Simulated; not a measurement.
Crystal: ZrSeS.

```
Zr Se S
1.0
     3.75002    0.00000    0.00000
    -1.87501    3.24762    0.00000
     0.00000    0.00000    6.23482
Zr Se S
1 1 1
Direct
  0.00000 0.00000 0.01251
  0.66667 0.33333 0.75338
  0.33333 0.66667 0.23411
```

The cell comes from a database or a generator and needn't be the stable form of this composition.

* Program: an electronic-structure code
* Task: relaxation of cell and atoms
* Functional: PBEsol
* Dispersion: D4
* Potentials or basis: built-in PAW
* Cutoff: 420 eV (not typed: the program's choice for these potentials)
* k mesh: 8 × 8 × 5
* Occupations: fermi-dirac, width 0.05 eV
* Spin: no spin polarisation

At the start: volume 25.31 Å³/atom.

**Question.** How do energy, volume and symmetry change on relaxing?

**Answer.** It ends after 7 steps and the volume is 22.50 Å³/atom (-11.1 %); space group P3m1 (No. 156, to 0.05 Å).

Step by step:
```tsv
step	energy change (eV)	largest force (eV/Å)	volume (Å³)
1	0.0000	0.1783	75.93
2	-0.0367	0.0153	66.36
3	-0.0738	0.0449	68.59
4	-0.0782	0.0249	67.45
5	-0.0783	0.0137	67.51
6	-0.0783	0.0014	67.50
7	-0.0776	0.0013	67.50
```

Final structure:
```yaml
crystal:
  lattice:
    - [3.65558, 0.00000, 0.00000]
    - [-1.82779, 3.16582, 0.00000]
    - [0.00000, 0.00000, 5.83230]
  atoms:
    - { symbol: Zr, position: [0.00000, 0.00000, 0.01342] }
    - { symbol: Se, position: [0.66667, 0.33333, 0.73210] }
    - { symbol: S, position: [0.33333, 0.66667, 0.25448] }
```

Caveat: the plane-wave basis is chosen anew once the cell has moved, so the energies of steps on either side of that aren't comparable; the PAW data sets come from PBE, with cores solved anew for the run's functional, which leaves a small shift of forces and pressure.

Timing: the PBEsol+D4 cell relaxation behind this (3 atoms in its input) took 25 s of wall time on 2 threads of Arm Neoverse V2, with a peak memory of 0.44 GiB. Command: `dft run input.yaml --threads 2 --pin off --max-ram 5632MiB --backend cpu --events-out ev --progress --plain --runs-dir out`. The host was shared, and the program was a development build.
